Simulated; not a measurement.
## ZrRu (Pm-3m)

Theory: DFT PBE, scalar-relativistic, plane waves, PAW.

Plane waves to 420 eV, a k mesh through Γ of 14×14×14 on the computed 2-atom cell and Gaussian smearing (0.10 eV); no spin polarisation.

The structure is relaxed at this level of theory with its symmetry kept. Whether it is the stable form of this composition wasn't checked.

```yaml
crystal:
  lattice:
    - [3.27013, 0.00000, 0.00000]
    - [0.00000, 3.27013, 0.00000]
    - [0.00000, 0.00000, 3.27013]
  atoms:
    - { symbol: Zr, position: [0.50000, 0.50000, 0.50000] }
    - { symbol: Ru, position: [0.00000, 0.00000, 0.00000] }
```

Q: Formation energy from the elements' standard states (uncorrected)?

A: -0.651 eV/atom.

Q: Density of states at the Fermi level?

A: 0.47 states/eV per cell.

Q: Löwdin character within 0.5 eV of the Fermi level?

A: Ru 4d 49 %, Zr 4d 39 %, unprojected 5 %.

Q: Bulk modulus?

A: 182 GPa.

Q: Its pressure derivative?

A: 4.1.

Q: Bader charges (e)?

A: Zr (1 in the cell) 1.42, Ru (1 in the cell) -1.42.

Cost: 11 of the runs behind this (inputs of 2 atoms) needed 3.3 to 22 s of wall time each (median 4.7 s), on 1 to 4 threads of Arm Neoverse V1 (where recorded). Some hosts were shared with other jobs. The program was a development build.
